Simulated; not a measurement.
**CdS: how well frozen cores do**

Aim: solve CdS at one geometry with LAPW, all electrons, frozen-core PAW and all-electron PAW on datasets made for the crystal, and see where they agree.

Method: DFT LDA, scalar-relativistic.

**1. The structure to begin with**

Symmetry: P6_3mc, No. 186, hexagonal system. The conventional cell has a = 4.135 Å, b = 4.135 Å, c = 6.749 Å, α = 90.00°, β = 90.00°, γ = 120.00°. Cd (site symmetry 3m) is surrounded by 4 S at 2.51 to 2.60 Å. Around S (site symmetry 3m) lie 4 Cd at 2.51 to 2.60 Å.

Coordinates:

```
CELL_PARAMETERS angstrom
4.13480 0.00000 0.00000
-2.06740 3.58084 0.00000
0.00000 0.00000 6.74900
ATOMIC_POSITIONS crystal
Cd 0.33333 0.66667 0.00000
Cd 0.66667 0.33333 0.50000
S 0.33333 0.66667 0.38500
S 0.66667 0.33333 0.88500
```

The cell is a deposited one (Crystallography Open Database entry 9008862); the temperature and pressure of the measurement aren't taken into account, and nothing was relaxed.

Atoms are numbered in the order of the input: Cd1, Cd2, S3, S4.

**2. LAPW, all electrons**

input.yaml reads:

```yaml
crystal:
  lattice:
    - [4.1347992034, 0.0, 0.0]
    - [-2.0673996017, 3.5808411497, 0.0]
    - [0.0, 0.0, 6.749]
  atoms:
    - { symbol: Cd, position: [0.3333333333, 0.6666666667, 0.0] }
    - { symbol: Cd, position: [0.6666666667, 0.3333333333, 0.5] }
    - { symbol: S, position: [0.3333333333, 0.6666666667, 0.385] }
    - { symbol: S, position: [0.6666666667, 0.3333333333, 0.885] }
kpoints:
  mp_grid: { grid: [8, 8, 4] }
  band_path:
    path:
      - [0.0, 0.0, 0.0]
      - [0.5, 0.0, 0.0]
      - [0.3333333333, 0.3333333333, 0.0]
      - [0.0, 0.0, 0.0]
      - [0.0, 0.0, 0.5]
      - [0.5, 0.0, 0.5]
      - [0.3333333333, 0.3333333333, 0.5]
      - [0.0, 0.0, 0.5]
      - [0.5, 0.0, 0.5]
    npoints: 14
scf:
  occupations: { method: fermi_dirac, width: 0.02 }
hamiltonian:
  xc: lda
  pseudopotentials: { kind: all_electron, lapw: { basis_error: 0.001 } }
output:
  forces: true
  stress: true
  eigenvalues: true
  fatbands: true
  populations: true
  dos: { projected: true, de: 0.2, e_range: [-14, 8] }
```

Launch:

```
$ dft run input.yaml --threads 1 --pin off --max-ram 4096MiB --backend cpu --events-out ev --progress --plain --runs-dir out
```

**3. Frozen-core PAW**

input.yaml, as its differences from that of step 2:

```diff
@@ -28,3 +28,3 @@
   xc: lda
-  pseudopotentials: { kind: all_electron, lapw: { basis_error: 0.001 } }
+  pseudopotentials: { kind: paw }
 output:
@@ -33,4 +33,9 @@
   eigenvalues: true
-  fatbands: true
+  efg: { contact_densities: true }
   populations: true
+  bader: true
   dos: { projected: true, de: 0.2, e_range: [-14, 8] }
+  write_density: true
+  write_potential: true
+  elf: true
+  volumetric_format: npy
```

**4. All-electron PAW on datasets made for the crystal**

input.yaml, as its differences from that of step 3:

```diff
@@ -23,3 +23,3 @@
       - [0.5, 0.0, 0.5]
-    npoints: 14
+    npoints: 8
 scf:
@@ -28,3 +28,3 @@
   xc: lda
-  pseudopotentials: { kind: paw }
+  pseudopotentials: { kind: all_electron, datasets: crystal }
 output:
@@ -34,8 +34 @@
   efg: { contact_densities: true }
-  populations: true
-  bader: true
-  dos: { projected: true, de: 0.2, e_range: [-14, 8] }
-  write_density: true
-  write_potential: true
-  elf: true
-  volumetric_format: npy
```

(Steps that only read results are left out.)

What does the calculation give? Wanted: pressure; gap; largest force; Bader charges; highest ELF.

The runs gave:

| quantity | value |
| --- | --- |
| pressure | LAPW -2.70, PAW -2.72, crystal datasets -2.70 GPa |
| gap (LAPW) | 0.94 eV, direct at Γ |
| largest force | LAPW 0.237, PAW 0.236, crystal datasets 0.237 eV/Å |
| Bader charges (PAW) | Cd1 +0.78, S3 -0.78 e |
| highest ELF (PAW) | 0.88, 0.81 Å from S |

**Reading.** The pressure of -2.7 GPa pushes the cell to shrink, with the atoms held in place. A gap opens: 0.94 eV, direct at Γ. It is the Kohn-Sham gap of a semilocal functional, which mostly lies below the gap found in experiment. Against the measured gap of CdS, 2.5809 eV (quoted in “Isotope dependence of band-gap energy”, 2008, arxiv:0807.2152), the calculated 0.94 eV is off by -63.5 %. So large a miss can be the level of theory's own, or it may mean another phase, state or a wrong row. 2 values of this kind are on record in papers (2.44 to 2.5809 eV); this one was drawn at random among those near their median, those with a stated uncertainty first. Semilocal functionals fall short of gaps. The calculation has no temperature and no excitons, and leaves out spin-orbit coupling. The top eV of the valence band is mostly S 3p (92 % of the projected weight). The projection holds only the free atom's occupied shells (Cd 5s, Cd 4d, S 3s, S 3p in this range). The field gradient at Cd1, the largest by crystal datasets, is 3.09 by PAW and 3.14 by crystal datasets (10²¹ V/m²), within 5 %. No spin–orbit coupling: at heavy atoms the gradients can be off by tens of per cent for that reason. PAW lies -0.02 GPa from LAPW in pressure and less than 0.01 eV in the gap. The forces differ by at most 1 meV/Å in a component, on a largest force of 0.237 eV/Å. LAPW took about 2.3 times as long as PAW (2.3 min against 60 s, on a shared host and with the outputs that each input asks for).

**Sources of the measured values.**

“Isotope dependence of band-gap energy”, 2008, arxiv:0807.2152 quotes, for a bulk crystal of CdS: band gap 2.5809 ± 0.0002 eV.

Hardware used for the timed runs behind this: one thread of Arm Neoverse V1. The machines were shared with other jobs. The program was a development build.
